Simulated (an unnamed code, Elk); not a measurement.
**Core levels of TmMg**

```
CELL_PARAMETERS angstrom
3.74400 0.00000 0.00000
0.00000 3.74400 0.00000
0.00000 0.00000 3.74400
ATOMIC_POSITIONS crystal
Tm 0.50000 0.50000 0.50000
Mg 0.00000 0.00000 0.00000
```

Atom numbers follow the list: Tm1, Mg2.

The conventional cell has a = 3.744 Å, b = 3.744 Å, c = 3.744 Å, α = 90.00°, β = 90.00°, γ = 90.00°. Tm (atom 1) is surrounded by 8 Mg at 3.24 Å. Mg (atom 2) is surrounded by 8 Tm at 3.24 Å.

The cell is COD entry 1523863, as deposited and not checked against the literature; nothing was relaxed.

Where the f shell is localised, expect the real compound to differ from this run without U.

Runs of this kind can end on a higher state of the open shell or of the magnetic order, so this needn't be the ground state of the method.

Theory: DFT, PBE, all-electron APW+lo, Dirac cores, scalar-relativistic bands in Elk 11.2.3 with local patches.

Numerical set-up: a Γ-centred 8×8×8 k mesh, Fermi–Dirac smearing of 0.0272 eV, R·Kmax = 8 on the mean sphere radius, lmax = 10, spin-polarised from start moments Tm1 up, ending with a cell moment of 1.22 μB; Elk's stock basis has no local orbital for empty d or f shells, so empty levels can lie too high; the unnamed code's LAPW agrees with Elk's plain run of this crystal in finding no gap and within 0.2 μB a magnetic atom in the moment (where the two part, Elk's levels and gaps are left out).

Levels are Kohn–Sham eigenvalues in eV below the Fermi level. Cores are solved by the Dirac equation on point nuclei, without Breit or QED terms; the bands are scalar-relativistic. These are initial-state values: measured binding energies are usually larger (except deep s levels of the heaviest atoms), while splittings and shifts carry over better.

Tm1 (sphere radius 2.80 bohr, 67.28 e inside): 1s 59217.9, 2s 9983.5, 2p1/2 9514.8, 2p3/2 8534.6, 3s 2242.5, 3p1/2 2036.5, 3p3/2 1829.48, 3d3/2 1478.40, 3d5/2 1433.17, 4s 440.31, 4p1/2 357.46, 4p3/2 310.69, 4d3/2 174.49, 4d5/2 165.97

List the core levels of Mg2.

1s 1254.99.

What are the spin–orbit splittings of the core shells of Tm1?

2p 980.2 eV, 3p 207.0 eV, 3d 45.2 eV, 4p 46.8 eV, 4d 8.5 eV.

Wall times with 2 atoms in the input: unnamed code, 4.7 min on one thread (processor not recorded). The unnamed code was a development build.
